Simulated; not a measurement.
GaP: random displacements

The calculation used DFT PBE, scalar-relativistic, plane waves, PAW. The runs took a 420 eV cutoff, a Γ-centred 12×12×4 mesh and Gaussian smearing (0.05 eV). No spin polarisation. Energies are free energies at this smearing, counted from the undisturbed cell; pressure is positive in compression.

Zero of the scan (relaxed at this level; this wurtzite form isn't the usual structure):

```
CELL_PARAMETERS angstrom
3.88110 0.00000 0.00000
-1.94055 3.36113 0.00000
0.00000 0.00000 6.39383
ATOMIC_POSITIONS crystal
Ga 0.66667 0.33333 0.49995
Ga 0.33333 0.66667 0.99995
P 0.66667 0.33333 0.87405
P 0.33333 0.66667 0.37405
```

The atoms are displaced (Å, in the unstrained cell):

```
atom ux uy uz
 Ga1  -0.397  -0.098   0.229
 Ga2  -0.097  -0.126  -0.588
  P3   0.432  -0.080   0.029
  P4   0.062   0.305   0.330
```

The cell is not strained.

Task: What are the energy change, the stress and the forces?

Result: ΔE = 1396.9 meV/atom; stress (xx, yy, zz, yz, xz, xy; compression positive) (28.60, 30.44, 7.90, 7.54, 4.52, 19.46) GPa.
```csv
atom,Fx (eV/Å),Fy,Fz
Ga1,0.56,4.03,0.78
Ga2,11.80,8.21,2.20
P3,-11.92,-8.14,-0.31
P4,-0.43,-4.11,-2.66
```

Cost: 1 run of about 1.4 core-minutes, on Intel Xeon Processor @ 2.50GHz (Skylake/Cascade Lake) (shared hosts).